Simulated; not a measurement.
**From YSe to YAs**

```yaml
crystal:
  lattice:
    - [0.00000, 2.85719, 2.85719]
    - [2.85719, 0.00000, 2.85719]
    - [2.85719, 2.85719, 0.00000]
  atoms:
    - { symbol: Se, position: [0.00000, 0.00000, 0.00000] }
    - { symbol: Y, position: [0.50000, 0.50000, 0.50000] }
```

All energies were calculated with an electronic-structure code (PBE; 420 eV; 10×10×10 Γ-centred mesh; cold occupations of width 0.137 eV). Spin: none. Single points at fixed atoms.

Now every Se is replaced by As on the same fractional sites, and the cell goes from 23.32 to 24.30 Å³ an atom (a = 4.096 Å, b = 4.096 Å, c = 4.096 Å, α = 60.00°, β = 60.00°, γ = 60.00°; 10×10×10 Γ-centred mesh, fermi-dirac occupations of width 0.024 eV).

Q: How do gap, charges, pressure and binding respond?

A: The runs give:

```
                  quantity     YSe     YAs
            pressure (GPa)     2.4     1.4
formation energy (eV/atom)  -1.772  -1.568
```

Mean Bader charges in e: Se -1.59 becomes As -1.71; Y +1.59 → +1.71. As is less electronegative than Se (Pauling 2.18 against 2.55) and has 1 outer electron fewer; its site ends 0.12 e more negative; the Y atoms balance it. Neither shows a clear gap on its mesh. At these unrelaxed cells the formation energy of YSe is the lower, by 0.20 eV an atom.

Origins: YSe, a database entry at a slightly scaled volume; YAs, a known structure type with other elements put in, at an estimated volume. An invented cell need not be a known compound.

Caveats: atoms and cells are not relaxed; pressure is positive in compression; a dash marks a value that doesn't apply or isn't given.

Timing: of two timed runs behind this (inputs of 2 atoms), the shorter needed 8.8 s of wall time and the longer 12 s, on one thread (processor not recorded). The program was a development build.
